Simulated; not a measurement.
# GaNi under strain

Level of theory: DFT PBE, scalar-relativistic, plane waves, PAW. (420 eV cutoff, 14×14×14 k-mesh, Gaussian smearing of 0.10 eV, no spin polarisation)

Starting point, cell and atoms relaxed:

```
CELL_PARAMETERS angstrom
2.91810 0.00000 0.00000
0.00000 2.91810 0.00000
0.00000 0.00000 2.91810
ATOMIC_POSITIONS crystal
Ga 0.00000 0.00000 0.00000
Ni 0.50000 0.50000 0.50000
```

Deformation: uniaxial strain along a, with the lengths of b and c and the atoms relaxed and the angles held, all within the symmetry that the strain leaves. Energies are extrapolated to zero smearing. Stress is positive in compression, on the Cartesian axes of the cell above.

Strains computed: -6.0, -4.0, -2.0, +2.0, +4.0, +6.0 %.

**Question.** At which strain does the energy stand 3.8 meV/atom over the relaxed crystal with σxx = 2.22, σyy = -0.01, σzz = -0.01 GPa?

**Answer.** -4.0 %.

Wall-clock times with 2 atoms in the input, where recorded: PBE single point, 2.1 s; PBE cell relaxation (6 runs), 10 to 13 s each. They ran on one thread (processor not recorded). Each time covers all that its run computed. The program was a development build.
